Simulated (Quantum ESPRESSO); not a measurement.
SnAs under changes of volume

One of the cells (22.918 Å³/atom); the others are scaled copies at fixed shape and fractional positions:

```
CELL_PARAMETERS angstrom
0.00000 2.84050 2.84050
2.84050 0.00000 2.84050
2.84050 2.84050 0.00000
ATOMIC_POSITIONS crystal
Sn 0.00000 0.00000 0.00000
As 0.50000 0.50000 0.50000
```

* Program: Quantum ESPRESSO 7.5
* Functional: r2SCAN
* Potentials or basis: SG15 PBE 1.2
* Cutoff: 952 eV
* Density cutoff: 3810 eV
* k mesh: 6 × 6 × 6
* Occupations: fermi-dirac, width 0.05 eV
* Spin: no spin polarisation

```tsv
volume (Å³/atom)	energy over the lowest point (meV/atom)	pressure (GPa)
21.543	49.63	8.3
22.002	29.16	6.1
22.460	?	?
22.918	5.22	2.5
23.377	0.54	0.9
23.835	0.00	-0.4
24.294	3.16	-1.7
```

Task: What does the run at 22.460 Å³/atom give?

Result: Energy over the lowest point 14.57 meV/atom; pressure 4.2 GPa.

Worked out: A Birch-Murnaghan fit of order 3 (a polynomial in V^(-2/3)) to the other rows has its minimum at 23.67 Å³/atom with B0 = V·E''(V) = 70 GPa and B' = 4.9. It gives 14.58 meV/atom at 22.460 Å³/atom, against the run's 14.57, and -dE/dV = 4.1 GPa, against 4.2.

Energies are extrapolated to zero smearing.

Caveats: the potentials were made for another functional, which shifts forces and pressure.

Run times: 7 timed runs behind this (r2SCAN single point; inputs of 2 atoms) took 1.8 to 2.3 min of wall time each (median 2 min), on 2 MPI ranks of Intel Xeon 6975P-C (Granite Rapids). Launch command: `OMP_NUM_THREADS=1 mpirun -n 2 pw.x -nk 2 -in pw.in > pw.out`. The hosts were shared with other jobs, which can slow a run.
